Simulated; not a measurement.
Crystal: ScS.

```
Sc S
1.0
     0.00000    2.58300    2.58300
     2.58300    0.00000    2.58300
     2.58300    2.58300    0.00000
Sc S
1 1
Direct
  0.50000 0.50000 0.50000
  0.00000 0.00000 0.00000
```

Program: an electronic-structure code. Alike in all runs: cell as given; k mesh 9 × 9 × 9.

Task: Order these runs on this cell by their pressure, lowest first.
A. level PBE+D3(BJ); potentials or basis PseudoDojo standard (PBE files); spin off; cutoff (eV) 1061; smearing methfessel-paxton 0.1 eV; other keys hamiltonian.dispersion = d3bj; scf.eigensolver.kind = davidson; …
B. level rPW86-PBE+D3(BJ); potentials or basis PseudoDojo stringent (PBE files); spin non-collinear, program default start; cutoff (eV) 1061; smearing methfessel-paxton 0.05 eV
C. level LDA; potentials or basis built-in PAW; spin SOC, no magnetisation; cutoff (eV) 499; smearing tetrahedron; other keys basis.ecutwfc = 36.7 Ry; hamiltonian.pseudopotentials = kind paw_fr; …

Result: C (-4.3 GPa), A (-1.3 GPa), B (2.8 GPa).

Caveats: pairwise dispersion overbinds metals, which lowers pressure and volume (some runs); the PAW data sets come from PBE, with cores solved anew for the run's functional, which leaves a small shift of forces and pressure (some runs); with tetrahedron occupations forces and stress needn't match the slope of the energy (some runs); the potentials were made for another functional, which shifts forces and pressure (some runs).

Timing: 3 timed runs behind this (inputs of 2 atoms) needed 5.8 to 34 s of wall time each, on one thread of Arm Neoverse V1. Launch command: `dft run input.yaml --threads 1 --pin off --max-ram 2560MiB --backend cpu --events-out ev --progress --plain --runs-dir out`. The hosts were shared with other jobs. The program was a development build.
